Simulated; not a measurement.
## TaS2

The computed numbers are results of PBE, scalar-relativistic (collinear spin) in a plane-wave PAW code at 420 eV, 10×10×2 k-mesh, Gaussian smearing of 0.05 eV; PAW files: the program's generated set soft_2.

```
Ta S
1.0
     3.34173    0.00000    0.00000
    -1.67087    2.89403    0.00000
     0.00000    0.00000   13.96941
Ta S
2 4
Direct
  0.00000 0.00000 0.25000
  0.00000 0.00000 0.75000
  0.33333 0.66667 0.13811
  0.66667 0.33333 0.63811
  0.33333 0.66667 0.36189
  0.66667 0.33333 0.86189
```

The chain of runs began from a cell as deposited in COD, expanded in volume. The relaxation kept the space group but changed the cell's proportions, one axis by 9 % at equal volume, so the results may not describe the measured structure.

Magnetic state: ferromagnetic, site spin moments Ta 0.16 μB.

The geometry was relaxed with PBE and stays fixed; the gap of the first row includes a band path, the others are on their meshes. A negative pressure means that the level wants a smaller cell.

```csv
level,k-mesh,gap (eV),P (GPa),largest spin moment (μB),rough cost (core-min)
PBE,10×10×2,metal,0.0,0.16,–
PBEsol,10×10×2,metal,-3.5,0.05,–
r²SCAN,"10×10×2, 500 eV",metal,-0.9,0.35,0.5
LDA,10×10×2,metal,-5.9,0.00,–
```

Question: Give the gap, the largest spin moment and the pressure for PBE with spin–orbit coupling, moments started along [001] (10×10×2).

Answer: Gap zero (metallic), pressure -0.2 GPa, largest spin moment 0.00 μB; cost about 100 core-seconds.

**Reading the ladder.**

The pressures rise from LDA over PBEsol to PBE. The gradient terms favour an uneven density and so weaken the binding; PBEsol's are smaller than PBE's, and LDA has none.

Site moments are integrated over atomic spheres, and over Gaussian weights of 0.5 Å with spin–orbit coupling, which catches less, so rows with and without it don't compare exactly; the coupling itself also lowers spin moments.

The run wasn't fully tested for a lower electronic state. So small a moment in a metal hangs on mesh and smearing, and semilocal functionals can overstate it, so the real crystal may have none. The structure is built of weakly bound layers, and this functional has no dispersion term, so their spacing and all that hangs on it (volume, the soft elastic constants, low modes, dielectric constants) are poorly given.

Levels after the first row that show no cost went on from its state.

Pressures are a third of the stress tensor's trace; costs are rough, on shared cores (Intel(R) Xeon(R) 6975P-C (Granite Rapids)).

TaS2 comes out metallic at every level, as expected for formally tetravalent Ta in trigonal-prismatic sulfur coordination. The one remaining d electron per Ta half-fills a band of mainly dz² character, mixed with in-plane d orbitals, above the filled S p states.

The spin moment is far less robust. It vanishes in LDA and grows through PBEsol and PBE to 0.35 μB in r²SCAN, which suggests a band close to a Stoner instability, where modest changes in exchange enhancement decide whether it polarises. It doesn't follow the pressure, since r²SCAN has the largest moment but not the highest pressure. With spin–orbit coupling the moment falls to 0.00 μB, probably because the strong coupling in the Ta d shell splits and mixes the states near the Fermi level and so weakens the exchange instability.

This non-magnetic solution agrees with the known behaviour of the bulk compound, so the scalar-relativistic ferromagnetism is no evidence of magnetic order. The small cell also can't host the in-plane charge-density-wave superstructure, leaving that instability untested.
